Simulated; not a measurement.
## MnSi₁₅C₁₆: course of a relaxation

Method: DFT PBE, scalar-relativistic, plane waves, PAW. (420 eV cutoff, 2×2×2 k-mesh, Gaussian smearing of 0.01 eV, collinear spin)

What was changed: Mn on a Si site (Wyckoff letter b), charge -1, atoms relaxed at the host's cell.

In a supercell of 32 atoms the defect feels its periodic images, and the cell reads as a metal on the mesh, so a level in the gap can't be told from a carrier in the bands.

Command:

```bash
dft run input.yaml --threads 4 --pin off --max-ram 10240MiB --backend cpu --events-out ev --progress --plain --runs-dir out
```

Input:

```yaml
crystal:
  lattice:
    - [6.1882403624, -1.0e-10, 0.0]
    - [-3.0941201812, -5.3591733585, 0.0]
    - [0.0, 0.0, -10.1293391981]
  atoms:
    - { symbol: Mn, position: [0.1666666667, 0.3333333333, 0.061319498], spin: 4.0 }
    - { symbol: Si, position: [0.6656265932, 0.3312531865, 0.0635619358] }
    - { symbol: Si, position: [0.1687468135, 0.8343734068, 0.0635619358] }
    - { symbol: Si, position: [0.6656265932, 0.8343734068, 0.0635619358] }
    - { symbol: Si, position: [0.8331840207, 0.1665920104, 0.5619083063] }
    - { symbol: Si, position: [0.3334079896, 0.1665920104, 0.5619083063] }
    - { symbol: Si, position: [0.8333333333, 0.6666666667, 0.5610981027] }
    - { symbol: Si, position: [0.3334079896, 0.6668159793, 0.5619083063] }
    - { symbol: Si, position: [-0.0004997327, 0.5004997327, 0.3118981831] }
    - { symbol: Si, position: [0.5009994654, 0.5004997327, 0.3118981831] }
    - { symbol: Si, position: [-0.0004997327, 0.9990005346, 0.3118981831] }
    - { symbol: Si, position: [0.5, 1.0, 0.3127297378] }
    - { symbol: Si, position: [-4.28627e-05, 0.5000428627, 0.8110080975] }
    - { symbol: Si, position: [0.5000857255, 0.5000428627, 0.8110080975] }
    - { symbol: Si, position: [-4.28627e-05, 0.9999142745, 0.8110080975] }
    - { symbol: Si, position: [0.5, 1.0, 0.8123094126] }
    - { symbol: C, position: [0.1666666667, 0.3333333333, 0.2548140877] }
    - { symbol: C, position: [0.6665738828, 0.3331477656, 0.2509377626] }
    - { symbol: C, position: [0.1668522344, 0.8334261172, 0.2509377626] }
    - { symbol: C, position: [0.6665738828, 0.8334261172, 0.2509377626] }
    - { symbol: C, position: [0.8329229793, 0.1664614896, 0.7501720268] }
    - { symbol: C, position: [0.3335385104, 0.1664614896, 0.7501720268] }
    - { symbol: C, position: [0.8333333333, 0.6666666667, 0.7481923416] }
    - { symbol: C, position: [0.3335385104, 0.6670770207, 0.7501720268] }
    - { symbol: C, position: [4.1275e-06, 8.2549e-06, 0.499628238] }
    - { symbol: C, position: [0.5, 0.0, 0.4997693437] }
    - { symbol: C, position: [4.1275e-06, 0.4999958725, 0.499628238] }
    - { symbol: C, position: [0.4999917451, 0.4999958725, 0.499628238] }
    - { symbol: C, position: [-0.0048133002, -0.0096266003, 0.9981867512] }
    - { symbol: C, position: [0.5, 0.0, 0.9998715712] }
    - { symbol: C, position: [-0.0048133002, 0.5048133002, 0.9981867512] }
    - { symbol: C, position: [0.5096266003, 0.5048133002, 0.9981867512] }
  host:
    lattice:
      - [3.0941201812, 0.0, 0.0]
      - [-1.5470600906, 2.6795866793, 0.0]
      - [0.0, 0.0, 10.1293391981]
    atoms:
      - { symbol: Si, position: [0.6666666667, 0.3333333333, 0.9378441878] }
      - { symbol: Si, position: [0.3333333333, 0.6666666667, 0.4378441878] }
      - { symbol: Si, position: [0.0, 0.0, 0.6878995565] }
      - { symbol: Si, position: [0.0, 0.0, 0.1878995565] }
      - { symbol: C, position: [0.6666666667, 0.3333333333, 0.7498074459] }
      - { symbol: C, position: [0.3333333333, 0.6666666667, 0.2498074459] }
      - { symbol: C, position: [0.0, 0.0, 0.5004478099] }
      - { symbol: C, position: [0.0, 0.0, 0.0004478099] }
total_charge: -1
basis:
  ecutwfc: 420
  xc_grid: 2
kpoints:
  mp_grid: { grid: [2, 2, 2], shift: [0.0, 0.0, 0.0] }
hamiltonian:
  xc: pbe
scf:
  occupations: { method: gaussian, width: 0.01 }
output:
  forces: true
  stress: false
  eigenvalues: true
  populations: true
  charged_corrections:
    defect_position: [0.16666667, 0.33333333, 0.06215581]
    epsilon: [[10.3446, 0.0, 0.0], [0.0, 10.3446, 0.0], [0.0, 0.0, 11.0257]]
  write_density: true
  write_potential: true
  elf: true
  volumetric_format: npy
magnetization:
  spin_polarized: true
relax:
  adjacent_minimum: "off"
  f_tol: 0.025
  max_steps: 45
```

F is the free energy.

Steps:

```csv
step,F − F(1) (eV),largest force component (eV/Å)
1,0.0000,1.344
2,-0.1077,0.790
3,-0.1497,0.033
4,-0.1497,0.033
5,-0.1501,0.015
```

Relaxed structure:

```yaml
crystal:
  lattice:
    - [6.18824, 0.00000, 0.00000]
    - [-3.09412, -5.35917, 0.00000]
    - [0.00000, 0.00000, -10.12934]
  atoms:
    - { symbol: Mn, position: [0.16667, 0.33333, 0.06194] }
    - { symbol: Si, position: [0.66716, 0.33433, 0.06196] }
    - { symbol: Si, position: [0.16567, 0.83284, 0.06196] }
    - { symbol: Si, position: [0.66716, 0.83284, 0.06196] }
    - { symbol: Si, position: [0.83337, 0.16668, 0.56203] }
    - { symbol: Si, position: [0.33332, 0.16668, 0.56203] }
    - { symbol: Si, position: [0.83333, 0.66667, 0.56262] }
    - { symbol: Si, position: [0.33332, 0.66663, 0.56203] }
    - { symbol: Si, position: [0.00121, 0.49879, 0.31246] }
    - { symbol: Si, position: [0.49757, 0.49879, 0.31246] }
    - { symbol: Si, position: [0.00121, 0.00243, 0.31246] }
    - { symbol: Si, position: [0.50000, 0.00000, 0.31097] }
    - { symbol: Si, position: [0.99924, 0.50076, 0.81210] }
    - { symbol: Si, position: [0.50152, 0.50076, 0.81210] }
    - { symbol: Si, position: [0.99924, 0.99848, 0.81210] }
    - { symbol: Si, position: [0.50000, 0.00000, 0.81284] }
    - { symbol: C, position: [0.16667, 0.33333, 0.26201] }
    - { symbol: C, position: [0.66694, 0.33388, 0.25061] }
    - { symbol: C, position: [0.16612, 0.83306, 0.25061] }
    - { symbol: C, position: [0.66694, 0.83306, 0.25061] }
    - { symbol: C, position: [0.83276, 0.16638, 0.74982] }
    - { symbol: C, position: [0.33362, 0.16638, 0.74982] }
    - { symbol: C, position: [0.83333, 0.66667, 0.74702] }
    - { symbol: C, position: [0.33362, 0.66724, 0.74982] }
    - { symbol: C, position: [0.99910, 0.99821, 0.50057] }
    - { symbol: C, position: [0.50000, 0.00000, 0.49893] }
    - { symbol: C, position: [0.99910, 0.50090, 0.50057] }
    - { symbol: C, position: [0.50179, 0.50090, 0.50057] }
    - { symbol: C, position: [0.99332, 0.98664, 0.99561] }
    - { symbol: C, position: [0.50000, 0.00000, 0.00018] }
    - { symbol: C, position: [0.99332, 0.50668, 0.99561] }
    - { symbol: C, position: [0.51336, 0.50668, 0.99561] }
```

The run converged. It took 19 s on 4 threads of Intel(R) Xeon(R) 6975P-C (Granite Rapids), on a shared host, peak memory 1.2 GiB.

The relaxation kept the symmetry at the defect while a level is partly filled, so a distortion that splits the level (Jahn–Teller) was held off and may lie lower. The cell is also small for a charged defect.